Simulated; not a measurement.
# ErCo2Ge2 (I4/mmm): reference runs

Aim: a first look at ErCo2Ge2 with PBE, on the cell as given.

Everything below comes from runs of the program. Logs are shortened: lines on timing, memory, paths and dates and some standing lists are left out, and cuts for length are marked.

### Step 1. The structure

Symmetry: I4/mmm, No. 139, tetragonal system. Conventional cell: a = 3.905 Å, b = 3.905 Å, c = 10.000 Å, α = 90.00°, β = 90.00°, γ = 90.00°. Er (site symmetry 4/mmm) has 8 Ge at 3.04 Å and 8 Co at 3.17 Å as nearest neighbours. Ge (site symmetry 4mm) has 4 Co at 2.31 Å and 1 Ge at 2.55 Å as nearest neighbours. Co (site symmetry -4m2) is surrounded by 4 Ge at 2.31 Å.

The cell is a database's computed one.

### Step 2. Single point, PBE, collinear spin, ferromagnetic start

Input file input.yaml:

```yaml
crystal:
  lattice:
    - [-1.9525576412, 1.9525576412, 5.0000157168]
    - [1.9525576412, -1.9525576412, 5.0000157168]
    - [1.9525576412, 1.9525576412, -5.0000157168]
  atoms:
    - { symbol: Er, position: [0.0, 0.0, 0.0], spin: 3.0 }
    - { symbol: Ge, position: [0.37261932, 0.37261932, 0.0] }
    - { symbol: Ge, position: [0.62738068, 0.62738068, 0.0] }
    - { symbol: Co, position: [0.75, 0.25, 0.5], spin: 2.0 }
    - { symbol: Co, position: [0.25, 0.75, 0.5], spin: 2.0 }
hamiltonian:
  xc: pbe
  pseudopotentials: { kind: paw }
magnetization:
  spin_polarized: true
kpoints:
  mp_grid: { grid: [10, 10, 10] }
scf:
  occupations: { method: fermi_dirac, width: 0.05 }
output:
  forces: true
  stress: true
  eigenvalues: true
  write_density: true
  write_potential: true
  elf: true
  volumetric_format: npy
```

Potentials or basis: built-in PAW.

Launch:

```sh
> dft run input.yaml --threads 2 --pin off --max-ram 5120MiB --backend cpu --events-out ev --progress --plain --runs-dir out
```

The log of the run:

```text
Warning: RAYON_NUM_THREADS=2 ignored (pool sized by the plan → 2); use --threads N
Engine: dft, aarch64-unknown-linux-gnu
Pseudopotentials: kind: paw
Pseudopotential: Er, paw, valence charge 22, recommended cutoff 420 eV (normal), Er.paw
Pseudopotential: Ge, paw, valence charge 14, recommended cutoff 420 eV (normal), Ge.paw
Pseudopotential: Co, paw, valence charge 17, recommended cutoff 420 eV (normal), Co.paw
Functional definition: PBE
  parameter kappa = 0.804
  parameter beta = 0.06672455060314922
  exchange = pbe_x(kappa = kappa, mu = beta*pi^2/3)
  correlation = pbe_c(beta = beta)
Crystal: 5 atoms, lattice volume = 76.250 Å³
Basis set: ecut = 420 eV, 1517 PW (Γ), exchange–correlation on 80×80×80 points (8 copies of the dense FFT grid, shifted against one another)
Bands: 55, of which v1, the nominal top of the filled ones, is band 42 counted from 1 (41 counted from 0)
Symmetry: 16 space group operations
Space group: I4/mmm (ITA 139), of the structure as read, at distance tolerance 4.2e-5 Å
Magnetic group: BNS 139.531 (UNI 1191), of the structure as read, at distance tolerance 4.2e-5 Å
k-points: 102 of 1000
Non-local potential: Er, projectors of the file, l = 0: 3, l = 1: 2, l = 2: 2, l = 3: 3
Non-local potential: Ge, projectors of the file, l = 0: 2, l = 1: 2, l = 2: 3, l = 3: 1
Non-local potential: Co, projectors of the file, l = 0: 3, l = 1: 2, l = 2: 3, l = 3: 1
PAW form: soft (Blöchl's): semilocal exchange-correlation on the pseudo side does not see the compensation charge
PAW one-centre angular grid: Er, 590 points (default); XC on 64 Gauss nodes
PAW one-centre angular grid: Ge, 590 points (default); XC on 64 Gauss nodes
PAW one-centre angular grid: Co, 590 points (default); XC on 64 Gauss nodes
Initial density: superposition of atomic densities (chi_scale 0.1, normalization cell, long waves kept (reshape's long-wave potential 0.00 eV rms))
Starting moments: Σ|m| = 7 μB on 3 of 5 sites
Initial wavefunctions: pseudopotential atomic-orbital guess
Functional: x = pbe(κ = 0.804, μ = 0.2195149727645171), c = pbe(β = 0.06672455060314922)
SCF iter   1: F=—  HF=-30935.907201 eV  |F-HF|=—  |Δ(HF+E_count)|=         —  Δρ=1.21e-1 (↑1.21e-1 ↓7.06e-2)  dr2=2.57e0  dr2_m=5.98e0  M=3.602 μB ∫|m|=3.975 μB  β_m=0.30  ethr=3.10e-3  ⟨swp⟩=5.0  Hψ=45724  notcnv=0  defer=18
Mixer restart at iter 1: flushing history
[... 50 lines left out ...]
Mixer restart at iter 13: flushing history
iteration 13: the lowest order of the open f orbitals that was found in this iteration's bands is taken; the next order that was found lies 85 meV over it there
SCF iter  14: F=—  HF=-30932.288218 eV  |F-HF|=—  |Δ(HF+E_count)|=         —  Δρ=2.73e-2 (↑3.27e-3 ↓2.73e-2)  dr2=5.77e-1  dr2_m=1.32e-1  M=2.754 μB ∫|m|=2.842 μB  β_m=0.96  ethr=3.81e-6  ⟨swp⟩=3.0  Hψ=49251  notcnv=0  defer=892
Mixer restart at iter 14: flushing history
SCF iter  15: F=—  HF=-30932.507469 eV  |F-HF|=—  |Δ(HF+E_count)|=         —  Δρ=1.79e-2 (↑1.02e-2 ↓1.79e-2)  dr2=3.54e-1  dr2_m=1.43e-2  M=2.667 μB ∫|m|=2.729 μB  β_m=0.96  ethr=3.81e-6  ⟨swp⟩=4.1  Hψ=62024  notcnv=0  defer=867
Mixer restart at iter 15: flushing history
SCF iter  16: F=—  HF=-30934.231285 eV  |F-HF|=—  |Δ(HF+E_count)|=    1.72e0  Δρ=3.25e-2 (↑2.77e-2 ↓3.25e-2)  dr2=1.99e0  dr2_m=6.91e-3  M=2.740 μB ∫|m|=2.826 μB  β_m=0.61  ethr=3.81e-6  ⟨swp⟩=7.0  Hψ=74992  notcnv=0  defer=877  recentre
SCF iter  17: F=—  HF=-30932.202856 eV  |F-HF|=—  |Δ(HF+E_count)|=    2.03e0  Δρ=5.02e-3 (↑1.70e-3 ↓5.02e-3)  dr2=1.85e-2  dr2_m=2.53e-3  M=2.672 μB ∫|m|=2.737 μB  β_m=0.82  ethr=3.81e-6  ⟨swp⟩=4.6  Hψ=67838  notcnv=0  defer=874
SCF iter  18: F=—  HF=-30932.242174 eV  |F-HF|=—  |Δ(HF+E_count)|=   3.93e-2  Δρ=4.82e-3 (↑3.22e-3 ↓4.82e-3)  dr2=2.29e-2  dr2_m=2.84e-3  M=2.638 μB ∫|m|=2.700 μB  β_m=0.88  ethr=3.81e-6  ⟨swp⟩=3.0  Hψ=47706  notcnv=0  defer=889
SCF iter  19: F=—  HF=-30932.253020 eV  |F-HF|=—  |Δ(HF+E_count)|=   1.08e-2  Δρ=4.98e-3 (↑2.97e-3 ↓4.98e-3)  dr2=3.75e-2  dr2_m=2.44e-3  M=2.608 μB ∫|m|=2.667 μB  β_m=0.60  ethr=3.81e-6  ⟨swp⟩=2.8  Hψ=41720  notcnv=0  defer=889
SCF iter  20: F=—  HF=-30932.257842 eV  |F-HF|=—  |Δ(HF+E_count)|=   4.82e-3  Δρ=1.40e-3 (↑1.36e-3 ↓1.40e-3)  dr2=5.04e-3  dr2_m=4.55e-6  M=2.584 μB ∫|m|=2.643 μB  β_m=0.76  ethr=3.81e-6  ⟨swp⟩=2.4  Hψ=37184  notcnv=0  defer=889
SCF iter  21: F=—  HF=-30932.256262 eV  |F-HF|=—  |Δ(HF+E_count)|=   1.58e-3  Δρ=8.84e-4 (↑6.67e-4 ↓8.84e-4)  dr2=1.69e-3  dr2_m=1.37e-5  M=2.589 μB ∫|m|=2.648 μB  β_m=0.70  ethr=3.81e-6  ⟨swp⟩=2.0  Hψ=32731  notcnv=0  defer=878
SCF iter  22: F=—  HF=-30932.255951 eV  |F-HF|=—  |Δ(HF+E_count)|=   3.12e-4  Δρ=3.51e-4 (↑2.67e-4 ↓3.51e-4)  dr2=2.79e-4  dr2_m=2.29e-6  M=2.589 μB ∫|m|=2.649 μB  β_m=0.85  ethr=2.01e-6  ⟨swp⟩=2.1  Hψ=30184  notcnv=0  defer=880
SCF iter  23: F=—  HF=-30932.255959 eV  |F-HF|=—  |Δ(HF+E_count)|=   8.13e-6  Δρ=1.30e-4 (↑1.25e-4 ↓1.30e-4)  dr2=2.50e-5  dr2_m=1.58e-6  M=2.585 μB ∫|m|=2.646 μB  β_m=0.92  ethr=3.32e-7  ⟨swp⟩=2.4  Hψ=32710  notcnv=0  defer=887
SCF iter  24: F=—  HF=-30932.255973 eV  |F-HF|=—  |Δ(HF+E_count)|=   1.36e-5  Δρ=3.63e-5 (↑3.19e-5 ↓3.63e-5)  dr2=2.59e-6  dr2_m=1.25e-8  M=2.587 μB ∫|m|=2.647 μB  β_m=0.88  ethr=2.97e-8  ⟨swp⟩=2.1  Hψ=31629  notcnv=0  defer=886
SCF iter  25: F=—  HF=-30932.255972 eV  |F-HF|=—  |Δ(HF+E_count)|=   3.31e-7  Δρ=1.92e-5 (↑1.92e-5 ↓1.71e-5)  dr2=6.92e-7  dr2_m=1.18e-9  M=2.587 μB ∫|m|=2.647 μB  β_m=0.94  ethr=3.08e-9  ⟨swp⟩=2.0  Hψ=32922  notcnv=0  defer=886
SCF iter  26: F=—  HF=-30932.255972 eV  |F-HF|=—  |Δ(HF+E_count)|=   2.89e-8  Δρ=1.00e-5 (↑1.00e-5 ↓9.22e-6)  dr2=2.21e-7  dr2_m=7.17e-10  M=2.587 μB ∫|m|=2.647 μB  β_m=0.86  ethr=8.24e-10  ⟨swp⟩=1.1  Hψ=18836  notcnv=0  defer=886
SCF iter  27: F=—  HF=-30932.255972 eV  |F-HF|=—  |Δ(HF+E_count)|=   4.12e-8  Δρ=1.96e-6 (↑1.31e-6 ↓1.96e-6)  dr2=9.02e-9  dr2_m=2.18e-10  M=2.587 μB ∫|m|=2.647 μB  β_m=0.93  ethr=2.64e-10  ⟨swp⟩=2.0  Hψ=31463  notcnv=0  defer=886
SCF iter  28: F=-30932.255972 eV  HF=-30932.255972 eV  |F-HF|=2.00e-9  |Δ(HF+E_count)|=  7.31e-10  Δρ=1.29e-6 (↑9.94e-7 ↓1.29e-6)  dr2=2.65e-9  dr2_m=2.32e-10  M=2.587 μB ∫|m|=2.647 μB  ethr=1.07e-11  ⟨swp⟩=12.9  Hψ=142190  notcnv=0
SCF 2 converged in 28 iterations: F = -30932.255972 eV  dr2 = 2.65e-9
SCF converged after 28 iterations
Magnetization: 2.5871 μB (43.2935 up, 40.7065 down)
Absolute magnetization: 2.6472 μB (∫|ρ↑−ρ↓|, with the PAW one-centre terms)
Spin contamination: 0.1306 ħ² per cell (⟨S²⟩ above its minimum at these occupations)
Per-site moments (μB) at R_I (Å): [(2.602407039735396, 1.2544040660957434), (-0.0019668155127472602, 0.9510822920526157), (-0.001966815512747259, 0.9510822920526157), (-0.0010403750548584642, 0.9510822920526157), (-0.001040375054858508, 0.9510822920526157)]
Free energy (F): -30932.255972 eV
Harris-Foulkes:  -30932.255972 eV  (|F-HF|=2.00e-9)
Internal energy: -30932.205417 eV  (E = F + TS)
E sigma→0 (E₀):  -30932.230695 eV
Entropy (-TS):   -0.050555 eV (-10.111 meV/atom)
Fermi energy:    16.056226 eV
--- Per-component energies (eV) ---
  E_band       = -562.525925
  E_kinetic    = 1522.128596
  E_local      = -14533.724376  (includes V_loc(G=0)·N_el)
  E_nonlocal   = 2417.046074
  E_hartree    = 6274.350121
  E_xc         = -670.616286
  E_vxc        = -776.162302  (∫ρ·V_xc dr)
  E_paw        = -14200.399302  (= ΣΔE_a)
  E_vpaw       = -1740.518939  (= ΣTr[D̂ρ^β])
  E_aug_tail   = 0.000745  (compensation charges beyond the density's cutoff)
  E_ewald      = -11740.990988
  E_smearing   = -0.050555  (= −TS)
  E_closure    = 0.000000  (closes the sum)
  Σ components = -30932.255972   (vs F -30932.255972, Δ=0.00e0)
--- Forces (eV/Å), atoms counted from 1 ---
  atom   1  Er     0.00000000     0.00000000     0.00000000
  atom   2  Ge     0.00000000     0.00000000     0.10013263
  atom   3  Ge     0.00000000     0.00000000    -0.10013263
  atom   4  Co     0.00000000     0.00000000    -0.01611351
  atom   5  Co     0.00000000     0.00000000     0.01611351
  max |Σ_I F_I| component: 0.00e0 eV/Å
--- Stress (GPa, compression-positive) ---
        5.375690       0.000000       0.000000
        0.000000       5.405029       0.000000
        0.000000       0.000000       6.388497
  P = ⅓ Tr σ = 5.7231 GPa (57.231 kbar)
--- Band table (eV; the first three rows and the last of 342) ---
  k-point 0 ↑: bands = ["-78.6757", "-78.6660", "-42.0594", "-42.0519", "-42.0054", "-41.9978", "-41.9002", "-41.8888", "-33.3865", "-8.2137", "-8.1748", "-8.1744", "-8.0933", "-8.0932", "-8.0920", "-8.0882", "-8.0750", "-8.0611", "-8.0567", "-7.3929", "-7.3821", "-7.3814", "4.3010", "8.3678", "10.2617", "12.7809", "12.7851", "12.9534", "13.0341", "13.0690", "13.3877", "13.3954", "13.7932", "13.8017", "13.8779", "13.9226", "14.2284", "14.2317", "14.9821", "15.0198", "15.3904", "15.3956", "15.4003", "15.9709", "15.9742", "18.6542", "18.6669", "19.9323", "20.2510", "21.2380", "21.4662", "21.5711", "22.5097", "22.5164", "25.1222"]
  k-point 1 ↑: bands = ["-78.6752", "-78.6665", "-42.0580", "-42.0482", "-42.0091", "-41.9993", "-41.8996", "-41.8893", "-33.3858", "-8.2138", "-8.1767", "-8.1707", "-8.0941", "-8.0935", "-8.0916", "-8.0868", "-8.0817", "-8.0603", "-8.0545", "-7.4055", "-7.3936", "-7.3807", "4.4938", "8.3360", "10.4426", "12.5232", "12.8101", "12.9332", "12.9779", "13.0587", "13.4299", "13.4785", "13.6730", "13.7619", "13.8650", "13.8659", "13.9028", "14.4103", "14.9288", "15.0414", "15.2166", "15.2982", "15.3421", "15.8945", "16.1964", "17.4956", "19.1027", "20.1730", "20.8460", "21.1078", "21.8464", "22.2254", "22.6568", "23.3748", "24.6804"]
  k-point 2 ↑: bands = ["-78.6740", "-78.6677", "-42.0585", "-42.0346", "-42.0231", "-41.9992", "-41.8981", "-41.8907", "-33.3838", "-8.2139", "-8.1823", "-8.1634", "-8.0964", "-8.0961", "-8.0931", "-8.0901", "-8.0834", "-8.0672", "-8.0444", "-7.4376", "-7.4205", "-7.3749", "5.0078", "8.2832", "10.7854", "12.0121", "12.6009", "12.8819", "12.9659", "13.0591", "13.0799", "13.5459", "13.6048", "13.7294", "13.8147", "13.8310", "13.8881", "14.5777", "14.8087", "14.9543", "15.0702", "15.0920", "15.1942", "15.7743", "16.3646", "16.6437", "20.1088", "20.3845", "20.4365", "21.2728", "22.3138", "22.4399", "22.5171", "24.1024", "24.8533"]
  k-point 170 ↓: bands = ["-78.6752", "-78.6656", "-42.0602", "-42.0596", "-42.0061", "-42.0055", "-41.8908", "-41.8793", "-32.2504", "-8.2183", "-8.1723", "-8.1722", "-8.0993", "-8.0865", "-8.0864", "-8.0830", "-8.0669", "-8.0660", "-8.0416", "-6.6139", "-6.6096", "-6.6010", "5.5969", "5.9027", "11.5140", "12.9498", "12.9503", "13.3953", "13.5466", "13.8371", "13.8697", "14.1211", "15.0229", "15.0519", "15.0724", "15.1204", "15.3903", "15.7268", "15.8644", "15.9618", "16.1558", "16.2357", "16.3330", "16.4046", "17.2878", "19.3974", "19.5427", "19.5430", "19.9588", "20.0761", "21.4164", "22.6456", "22.6471", "22.6548", "22.9212"]
```

Wall time 6.5 min (2 threads of Arm Neoverse V1, shared host); peak memory 1.1 GiB.

What came out:

```
Free energy            : -30932.2560 eV
Pressure               : 5.7 GPa
Band gap on the k mesh : none (metal or under the smearing width)
Net moment             : 2.59 μB per cell
Absolute moment        : 2.65 μB per cell
Site moments           : Er +2.60; Ge -0.00; Co -0.00 μB
```

Levels at points of the mesh, in eV from the Fermi level:
Spin up:
| k point | band 40 | band 41 | band 42 | band 43 | band 44 | band 45 | band 46 | band 47 |
| --- | --- | --- | --- | --- | --- | --- | --- | --- |
| (0.00, 0.00, 0.00) | -1.04 | -0.67 | -0.66 | -0.66 | -0.09 | -0.08 | 2.60 | 2.61 |
| (0.00, 0.00, -0.50) | -1.89 | -1.09 | -1.00 | -0.87 | -0.85 | 0.26 | 0.37 | 2.80 |
| (0.00, -0.50, 0.00) | -1.44 | -1.43 | -1.13 | -0.87 | 0.38 | 1.68 | 1.85 | 3.20 |
| (0.00, -0.50, -0.50) | -1.43 | -1.42 | -1.12 | -0.87 | 0.38 | 1.68 | 1.86 | 3.20 |
| (-0.50, -0.50, -0.50) | -0.66 | -0.27 | -0.26 | -0.09 | 0.28 | 1.15 | 3.31 | 3.36 |
Spin down:
```
              k point  band 38  band 39  band 40  band 41  band 42  band 43  band 44  band 45
   (0.00, 0.00, 0.00)    -0.67    -0.64    -0.64    -0.09     0.02     0.02     0.16     0.21
  (0.00, 0.00, -0.50)    -0.99    -0.93    -0.87    -0.84     0.13     0.15     0.20     0.28
  (0.00, -0.50, 0.00)    -0.97    -0.89    -0.85     0.06     0.16     0.25     0.44     1.76
 (0.00, -0.50, -0.50)    -0.95    -0.86    -0.85     0.06     0.19     0.21     0.44     1.76
(-0.50, -0.50, -0.50)    -0.33    -0.19    -0.09     0.10     0.18     0.28     0.35     1.23
```

Caveat: the magnetic or orbital state may not be the lowest; spin-orbit coupling is left out, which moves the levels of the heavy elements; without U or exact exchange the f levels are misplaced, which can close gaps and shift moments and volumes. The state reached can hang on the start; a lower one may exist.
